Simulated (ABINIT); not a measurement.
NbRh, 2 atoms in the cell. Symmetry: P4/mmm, No. 123, tetragonal system. Conventional cell: a = 2.842 Å, b = 2.842 Å, c = 3.809 Å, α = 90.00°, β = 90.00°, γ = 90.00°. Rh (site symmetry 4/mmm) has 8 Nb at 2.77 Å and 4 Rh at 2.84 Å as nearest neighbours. Nb (site symmetry 4/mmm) has 8 Rh at 2.77 Å and 4 Nb at 2.84 Å as nearest neighbours. 

```yaml
Program: ABINIT 10.8.3 (patched build)
Task: phonons
Functional: PBE
Potentials_or_basis: JTH PAW PBE v2.0
Cutoff: 435 eV
k_mesh: 12 × 12 × 8
Occupations: cold (ABINIT), width 0.2 eV
Spin: no spin polarisation
Stop_of_the_response_cycle_tolvrs: 1e-09
Acoustic_sum_rule_asr: 1
Fine-grid_cutoff: 870.764 eV
```

Potentials or basis: JTH PAW PBE v2.0.

Command:

```sh
$ abinit run.abi > log 2>&1
$ mrgddb < mrgddb.in > mrgddb.log 2>&1
$ anaddb anaddb.abi > anaddb.log 2>&1
```

Hardware: 1 thread of AMD EPYC 7R43 64-Core Processor (Zen 3), on a shared host.

Q: How long does it take, and how much memory?

A: It took 16 min on 1 thread of AMD EPYC 7R43 64-Core Processor (Zen 3), with other jobs on the host, peak memory 0.61 GiB. Counts: scf iterations 70, mpi ranks 1, k points 140, bands 23, plane waves 656.
